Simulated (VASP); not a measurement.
The system is Zr2Al3.

```
Zr Al
1.0
     0.00000    6.96729    2.78263
     4.79043    0.00000    2.78263
     4.79043    6.96729    0.00000
Zr Al
4 6
Direct
  0.27229 0.74005 0.12233
  0.74005 0.27229 0.86533
  0.38467 0.12767 0.50995
  0.12767 0.38467 0.97771
  0.86545 0.86545 0.13455
  0.11545 0.11545 0.38455
  0.68320 0.31394 0.54800
  0.31394 0.68320 0.45486
  0.79514 0.70200 0.93606
  0.70200 0.79514 0.56680
```

The cell comes from a database or a generator and needn't be the stable form of this composition.

```yaml
Program: VASP 6.6.1
Task: relaxation of cell and atoms
Functional: PBEsol
Potentials_or_basis: VASP PAW PBE potentials, release 64 (Zr_sv, Al)
Cutoff: 600 eV
k_mesh: 8 × 8 × 8
Occupations: methfessel-paxton, width 0.1 eV
Spin: no spin polarisation
```

At the start: pressure -1.6 GPa; volume 18.57 Å³/atom.

How do energy, volume and symmetry change on relaxing?

Over 12 steps the energy falls by 2.5 meV/atom and the volume is 18.31 Å³/atom (-1.4 %); space group Fdd2 (No. 43, to 0.05 Å).

Step by step:
| step | energy change (eV) | largest force (eV/Å) | pressure (GPa) | volume (Å³) |
| --- | --- | --- | --- | --- |
| 1 | 0.0000 | 0.1923 | -1.58 | 185.75 |
| 2 | -0.0076 | 0.1116 | 1.47 | 180.86 |
| 3 | -0.0160 | 0.1466 | 0.15 | 182.89 |
| 4 | -0.0193 | 0.0949 | 0.10 | 182.96 |
| 5 | -0.0217 | 0.0772 | 0.01 | 183.09 |
| 6 | -0.0235 | 0.0407 | -0.02 | 183.15 |
| 7 | -0.0240 | 0.0454 | -0.05 | 183.20 |
| 8 | -0.0248 | 0.0265 | 0.06 | 183.02 |
| 9 | -0.0248 | 0.0240 | 0.08 | 182.98 |
| 10 | -0.0249 | 0.0060 | -0.12 | 183.29 |
| 11 | -0.0249 | 0.0109 | -0.05 | 183.19 |
| 12 | -0.0250 | 0.0049 | 0.01 | 183.08 |

Final structure:
```xyz
10
Lattice="0.0000 6.9181 2.7693 4.7781 0.0000 2.7693 4.7781 6.9181 0.0000" Properties=species:S:1:pos:R:3 pbc="T T T"
Zr    4.1410    2.7310    2.7996
Zr    5.4153   11.1052    2.7996
Zr    3.0262    6.1900    1.4149
Zr    6.5301    7.6461    1.4149
Al    4.7781    6.9181    4.8284
Al    2.3891    3.4590    0.6745
Al    4.1299    8.5022    2.7478
Al    5.4264    5.3339    2.7478
Al    7.8155   11.9613    4.1324
Al    6.5189    8.7929    4.1324
```

Caveat: the PAW data sets were made with another functional, which shifts forces and pressure a little.

Time and hardware: the PBEsol cell relaxation behind this (10 atoms in its input) needed 25 min of wall time on 4 MPI ranks of Intel Xeon 6975P-C (Granite Rapids). The command was `mpirun -np 4 vasp_std > vasp.out`. The host was shared, so the time is rough.
